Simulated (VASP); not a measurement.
Crystal: TaRu.

```
Ta Ru
1.0
     3.05300    0.00000    0.00000
     0.00000    3.05300    0.00000
     0.00000    0.00000    3.38900
Ta Ru
1 1
Cartesian
  1.5265 1.5265 1.6945
  0.0000 0.0000 0.0000
```

```yaml
Program: VASP 6.6.1
Task: relaxation of cell and atoms
Functional: BLYP
Dispersion: D4
Potentials_or_basis: VASP PAW PBE potentials, release 54 (Ta, Ru)
Cutoff: 580 eV
k_mesh: 9 × 9 × 8
Occupations: gaussian, width 0.01 eV
Spin: no spin polarisation
```

At the start: pressure 4.3 GPa; volume 15.79 Å³/atom.

Q: How do energy, volume and symmetry change on relaxing?

A: Over 10 steps the energy falls by 3.6 meV/atom and the volume is 16.06 Å³/atom (+1.7 %); space group P4/mmm (No. 123, to 0.05 Å).

The path:
```tsv
step	energy change (eV)	largest force (eV/Å)	pressure (GPa)	volume (Å³)
1	0.0000	0.0000	4.25	31.59
2	0.0387	0.0000	-9.88	33.54
3	-0.0069	0.0000	-0.09	32.12
4	-0.0069	0.0000	-0.01	32.11
5	-0.0072	0.0000	0.04	32.11
6	-0.0072	0.0000	0.04	32.11
7	-0.0072	0.0000	0.05	32.11
8	-0.0072	0.0000	0.06	32.11
9	-0.0072	0.0000	-0.14	32.14
10	-0.0072	0.0000	0.00	32.12
```

Final structure:
```
CELL_PARAMETERS angstrom
3.06347 0.00000 0.00000
0.00000 3.06347 0.00000
0.00000 0.00000 3.42267
ATOMIC_POSITIONS crystal
Ta 0.50000 0.50000 0.50000
Ru 0.00000 0.00000 0.00000
```

Caveat: the PAW data sets were made with another functional, which shifts forces and pressure a little; pairwise dispersion overbinds metals, which lowers pressure and volume.

Timing: the BLYP+D4 cell relaxation behind this (2 atoms in its input) took 1.9 min on one MPI rank of Intel Xeon Platinum 8488C (Sapphire Rapids). The command was `mpirun -np 1 vasp_std > vasp.out`. The host was shared with other jobs.
